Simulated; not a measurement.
SbPt (P6_3/mmc) under several functionals

Plane-wave DFT with scalar-relativistic PAW potentials. The same structure was relaxed (cell and atoms, symmetry kept) in separate runs at each level. No spin polarisation.

| level | cutoff (eV) | k mesh | V (Å³/atom) | a (Å) | c (Å) | B0 (GPa) |
| --- | --- | --- | --- | --- | --- | --- |
| LDA | 420 | 12×12×8 | 20.197 | 4.143 | 5.435 | – |
| PBEsol | 420 | 12×12×8 | 20.596 | 4.171 | 5.468 | 141 |
| PBE | 420 | 12×12×8 | 21.465 | 4.228 | 5.547 | – |

Task: Where does r2SCAN (500 eV, k mesh 12×12×8) fall?

Result: V (Å³/atom) 20.899, a (Å) 4.182, c (Å) 5.519, B0 (GPa) 137. Its volume is between those of PBEsol and PBE. The usual order of volumes, LDA < PBEsol < PBE, holds here (20.197, 20.596, 21.465 Å³/atom). As a rule LDA overbinds; PBEsol, built on the gradient expansion of slowly varying densities, lies between LDA and PBE; PBE's stronger gradient term for exchange weakens bonds. r2SCAN lies 2.6 % under PBE in volume. B0 goes from 140.6 to 137.1 GPa as the volume grows by 1.5 %; on one curve with B' = 5.1 the volume alone, B ∝ V^(−B'), would give 130.4 GPa, and the rest of the difference is the functional's own stiffness.

Spin–orbit coupling is left out, which can shift energies with elements as heavy as these.

Cost: 15 of the runs behind this (inputs of 4 atoms) took 51 s to 2.7 min of wall time each (median 61 s), on 1 to 2 threads of various AMD EPYC, Arm Neoverse and Intel Xeon processors (where recorded). Some hosts were shared, so the times are rough. The program was a development build.
